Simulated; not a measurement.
KSr$_{3}$: what symmetry allows forces and stress to be

```xyz
4
Lattice="0.0000 4.8953 4.8953 4.8953 0.0000 4.8953 4.8953 4.8953 0.0000" Properties=species:S:1:pos:R:3 pbc="T T T"
K     0.0000    0.0000    0.0000
Sr    2.4477    2.4477    2.4477
Sr    7.3430    7.3430    7.4930
Sr    4.8953    4.8953    4.8953
```

These are results of DFT PBE, scalar-relativistic, plane waves, PAW, not measurements.

Plane waves to 420 eV, a k mesh through Γ of 8×8×8 on the computed 4-atom cell and Gaussian smearing (0.10 eV); no spin polarisation.

This distorted cell has space group Imm2, with 4 operations.

Task: Without a calculation: in which directions can each atom feel a force?

Result: A force must be left unchanged by every operation that keeps its atom in place, so it lies in the space that those operations leave fixed. Atoms that the group maps onto each other feel forces of one size.
| atom | site symmetry | operations at the site | equivalent to atom | allowed force (Cartesian) |
| --- | --- | --- | --- | --- |
| K1 | mm2 | 4 | 1 | along (0.00, 0.00, 1.00) |
| Sr2 | mm2 | 4 | 2 | along (0.00, 0.00, 1.00) |
| Sr3 | mm2 | 4 | 3 | along (0.00, 0.00, 1.00) |
| Sr4 | mm2 | 4 | 4 | along (0.00, 0.00, 1.00) |

That leaves 4 independent force components of 12, tied by 1 condition that the forces sum to zero, so 3 remain. A relaxation in this cell that keeps the symmetry moves the atoms in these directions alone.

Task: And the stress tensor?

Result: It must be invariant under the point group, which leaves 3 independent components: yz, xz vanish; xx = yy.

Task: Do the computed values obey this?

Result: Yes. Forces (eV/Å):
```
K1   0.000  0.000  0.074
Sr2  0.000  0.000  0.001
Sr3  0.000  0.000 -0.183
Sr4  0.000  0.000  0.107
```

Stress (GPa, compression positive, xx yy zz yz xz xy): 0.02 0.02 0.01 0.00 0.00 -0.03. The program imposes the same operations on density, forces and stress, so this confirms the analysis and is no independent test of the calculation.

Run time: the PBE single point behind this (4 atoms in its input) took 80 s on one thread (processor not recorded). Command: `dft run input.yaml --threads 1 --pin off --max-ram 1331MiB --backend cpu --events-out ev --progress --plain --runs-dir out`. The program was a development build.
